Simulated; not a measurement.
This is a single-point calculation with a PAW code on Nb2O5 from a database structure; the level of theory is DDH-PBE0. Cell and atoms come from a relaxation with r2SCAN.

```yaml
crystal:
  lattice:
    - [6.4472966702, -1.9119270036, 0.0076663148]
    - [6.4472966702, 1.9119270036, 0.0076663148]
    - [-0.0535720826, 0.0, 3.9822564763]
  atoms:
    - { symbol: Nb, position: [0.8536493279, 0.8536493279, 0.9334856535] }
    - { symbol: Nb, position: [0.1463506721, 0.1463506721, 0.0665143465] }
    - { symbol: O, position: [0.8512226855, 0.8512226855, 0.4879360904] }
    - { symbol: O, position: [0.1487773145, 0.1487773145, 0.5120639096] }
    - { symbol: O, position: [0.0, 0.0, 0.0] }
    - { symbol: O, position: [0.6847881257, 0.6847881257, 0.0039929811] }
    - { symbol: O, position: [0.3152118743, 0.3152118743, 0.9960070189] }
  host: atoms
kpoints:
  mp_grid: { grid: [4, 4, 4] }
  band_path:
    path:
      - [0.0, 0.0, 0.0]
      - [-0.271988318, 0.271988318, 0.0]
      - [-0.728011682, -0.271988318, 0.0]
      - [-0.5, -0.5, 0.0]
      - [-0.5, -0.5, 0.5]
      - [-0.7288846746, -0.2711153254, 0.5]
      - [-0.2711153254, 0.2711153254, 0.5]
      - [0.0, 0.0, 0.5]
      - [-0.5, 0.0, 0.5]
      - [0.0, 0.5, 0.5]
    npoints: 1
hamiltonian:
  xc:
    exchange: pbe
    correlation: pbe
    exx: { coeff: inverse_dielectric }
scf:
  occupations: { method: fixed }
  n_extra_bands: 5
output:
  forces: true
  stress: true
  eigenvalues: true
```

Some lines of the output have been replaced by numbered gaps.
```
scf.n_extra_bands = 5 over 28 filled bands (N_el = 56.0): the run solves 33 bands
Pseudopotential: Nb, paw, valence charge 13, recommended cutoff 420 eV (normal)
Pseudopotential: O, paw, valence charge 6, recommended cutoff 420 eV (normal)
Functional definition: unnamed
[1]
Crystal: 7 atoms, lattice volume = 98.178 Å³
[2]
[3]
hybrid outer 1: dexx = +2.765e-2 eV, tail = 3.42e-5 eV
hybrid outer 2: dexx = +1.389e-6 eV, tail = 9.65e-9 eV, Δε = 2.32e-3 eV, ΔF = 7.62e-3 eV/Å
NSCF: frozen V_eff on 10 k-points
Free energy (F): -11950.211219 eV
[4]
--- Forces (eV/Å), atoms counted from 1 ---
[5]
--- Stress (GPa, compression-positive) ---
       -1.444323       0.000000      -0.053875
        0.000000      -0.732361       0.000000
       -0.053876       0.000000      -2.465061
  P = ⅓ Tr σ = -1.5472 GPa (-15.472 kbar)
--- Band table (eV; the first three rows and the last of 24) ---
[6]
```

The rows of the band table are 0: (0, 0, 0) = Γ, 1: (0, 0, 1/4), 2: (0, 0, -1/2) = A, 23: (-1/2, -1/2, -1/2) = M₂.

**Question.** What stood in the gaps? They hold ε∞ and the exchange fraction, the forces, the Fermi energy and the band table, the symmetry found, cutoff and plane waves at Γ.

**Answer.**
```
[1]
ε∞ on k-mesh 4×4×4 of a primitive cell: xx 5.0613, yy 5.0252, zz 5.0987; 3/Tr ε∞, of that cell with its empty space = 0.19756129227487743
[2]
Basis set: ecut = 420 eV, 1943 PW (Γ)
[3]
Symmetry: 4 space group operations
Space group: C2/m (ITA 12)
[4]
Fermi energy:    5.178817 eV
[5]
  atom   1  Nb      0.05284      0.00000    -0.33134
  atom   2  Nb    -0.05284      0.00000      0.33134
  atom   3  O       0.02469      0.00000      0.42362
  atom   4  O     -0.02469      0.00000    -0.42362
  atom   5  O       0.00000      0.00000      0.00000
  atom   6  O       0.02703      0.00000      0.01984
  atom   7  O     -0.02703      0.00000    -0.01984
[6]
  k-point 0: bands = […, 3.6101, 3.6637, 3.9407, 4.0323, 4.2154, 4.3899, 9.4467, 9.7878, 10.1062, 11.4429, …]
  k-point 1: bands = […, 3.2654, 3.4511, 3.5651, 3.8328, 3.9587, 4.5570, 10.1988, 10.8263, 11.1243, 12.0047, …]
  k-point 2: bands = […, 2.9068, 3.0817, 3.3090, 3.7713, 4.0253, 4.9816, 10.6528, 11.7627, 12.0996, 12.6213, …]
  k-point 23: bands = […, 2.7341, 3.5462, 3.5892, 3.6394, 4.0742, 5.0460, 10.4235, 11.7806, 11.9276, 12.3740, …]
```
Only the leading digits can be foreseen; the rest is this run's record.

The DDH-PBE0 gap is indirect, 4.01 eV (L₂ to Y₂), below the direct gap of 4.72 eV at L₂. The fraction of exact exchange came out as 0.198. The mean pressure at these positions is -1.5 GPa, compression counted positive. The stress of a hybrid is loosely converged here. The largest force is 0.42 eV/Å.

Wall time 99 s on 1 × NVIDIA H100 80GB HBM3 with 2 threads of AMD EPYC 7R13 Processor (Zen 3), with other jobs on the host, load about 0.8 per core; peak host memory 2.7 GiB.

The values are computed, spin-unpolarised, and not measurements.

Spin-orbit coupling is left out.

The meshes of the hybrids are coarse, so their gaps aren't converged to the digits shown.
